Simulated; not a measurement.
Input and command of a calculation (plane waves; scalar-relativistic PAW potentials unless the input names others):

```yaml
crystal:
  lattice:
    - [4.1441162571, 0.0, 0.0]
    - [0.0, 4.1441162571, 0.0]
    - [0.0, 0.0, 25.4483622778]
  atoms:
    - { symbol: Ga, position: [0.5, 0.5, 0.2947144464] }
    - { symbol: As, position: [0.0, 0.5, 0.3481415934] }
    - { symbol: In, position: [0.0, 0.0, 0.4107140099] }
    - { symbol: As, position: [0.5, 0.0, 0.4732864265] }
    - { symbol: Ga, position: [0.5, 0.5, 0.5267135735] }
    - { symbol: As, position: [0.0, 0.5, 0.5801407205] }
    - { symbol: In, position: [0.0, 0.0, 0.6427131371] }
    - { symbol: As, position: [0.5, 0.0, 0.7052855536] }
basis:
  ecutwfc: 420
kpoints:
  mp_grid: { grid: [8, 8, 1] }
hamiltonian:
  xc: pbesol
scf:
  occupations: { method: gaussian, width: 0.1 }
  max_iter: 1
output:
  forces: true
  eigenvalues: true
  stress: true
efield:
  axis: 3
  dipole_correction: true
  ramp_width: 0.04
```

```bash
dft run input.yaml --threads 1 --pin off --max-ram 2560MiB --backend cpu --events-out ev --progress --plain --runs-dir out
```

Abridged log:
```
Pseudopotentials: kind: paw
Pseudopotential: Ga, paw, valence charge 13, recommended cutoff 420 eV (normal)
Pseudopotential: As, paw, valence charge 15, recommended cutoff 420 eV (normal)
Pseudopotential: In, paw, valence charge 13, recommended cutoff 420 eV (normal)
Functional definition: PBEsol
Crystal: 8 atoms, lattice volume = 437.043 Å³
Basis set: ecut = 420 eV, 8501 PW (Γ), exchange–correlation on 60×60×360 points (8 copies of the dense FFT grid, shifted against one another)
Bands: 68, of which v1, the nominal top of the filled ones, is band 56 counted from 1 (55 counted from 0)
Symmetry: 4 space group operations
Space group: Pmm2 (ITA 25), of the structure as read, at distance tolerance 7.6e-5 Å
k-points: 25 of 64
Initial density: superposition of atomic densities (neutral atoms: chi_scale 0, normalization atom), corrected by the library's trained network
Initial wavefunctions: pseudopotential atomic-orbital guess
Functional: x = pbesol(κ = 0.804, μ = 0.12345679), c = pbesol(β = 0.046)
SCF iter   1: F=—  HF=-37787.755321 eV  |F-HF|=—  |Δ(HF+E_count)|=         —  Δρ=3.56e-3  dr2=1.47e-1  ethr=1.77e-3  p=-0.138 e·Å  D=-5.73e-2 V/Å  ΔV_dip=1.46 eV  dr2_dipole=1.67e-2  V_vac-E_F(+/−)=5.85/4.39 eV  ⟨swp⟩=8.3  Hψ=17323  notcnv=0
efield: sawtooth ramp at fractional position 0.9800 (placed from the atoms, in the widest stretch of the axis that holds none; the zero of the levels goes with the place), width 0.0400; the density the first Hamiltonian is built on has a dipole p = -0.138 e·Å; the dipole correction subtracts the counter field D = -5.73e-2 V/Å, which shifts the + side's vacuum level by +1.46 eV against the − side's; the planar-averaged density in the ramp window peaks in size at 1.2e-5 e/Å³
```

Q: Find the fault.

A: The fault is too few SCF iterations (scf.max_iter: not typed → 1, the first being the value of the sound run). Setting it back cures it. The log, from which this was withheld above, says: «Error: did not converge after 1 iterations: dr2 = 1.47e-1 (threshold 1.00e-7), under the density mixer `msr1`, which `scf.mixing.algorithm: auto` chose by the deck's other keys (type `scf.mixing.algorithm: msr1` to keep it); raise `scf.max_iter`, which need not help a stalled SCF, or adjust the mixing (`scf.mixing`) or, under a smearing, its width (`scf.occupations.width` …» The run stopped without converging. A reference run from the same start on usual settings converged with pressure 0.05 GPa (averaged over a cell that holds vacuum), largest force 0.450 eV/Å, no gap on the mesh.

Time: 27 s on 1 thread of AMD EPYC 7R13 Processor (Zen 3), with other jobs on the host, peak memory 0.88 GiB.